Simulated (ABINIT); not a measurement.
In2Au:

```xyz
3
Lattice="0.0000 3.2510 3.2510 3.2510 0.0000 3.2510 3.2510 3.2510 0.0000" Properties=species:S:1:pos:R:3 pbc="T T T"
Au    0.0000    0.0000    0.0000
In    4.8765    4.8765    4.8765
In    1.6255    1.6255    1.6255
```

Base run:

```yaml
Program: ABINIT 10.8.3 (patched build)
Functional: PBE
Potentials_or_basis: JTH PAW PBE v2.0
Cutoff: 599 eV
k_mesh: 7 × 7 × 7
Occupations: fermi-dirac, width 0.05 eV
Spin: no spin polarisation
```

Its results: band gap on the k mesh none (metal or under the smearing width); pressure 5.9 GPa.

The run is repeated on the same cell with these changes: functional from PBE to PBEsol; potentials or basis from JTH PAW PBE v2.0 to PseudoDojo NC SR PBEsol v0.4.1 standard; cutoff from 599 eV to 1034 eV; valence electrons from 37 to 45. What comes out?

Band gap on the k mesh none (metal or under the smearing width); pressure 1.6 GPa.

Wall time of the runs with 3 atoms in the input: PBE single point, 85 s; PBEsol single point, 2.5 min. They ran on one thread of Arm Neoverse V1. Launch command: `abinit run.abi > log 2>&1`. This isn't a like-for-like benchmark. The hosts were shared with other jobs, which can slow a run.
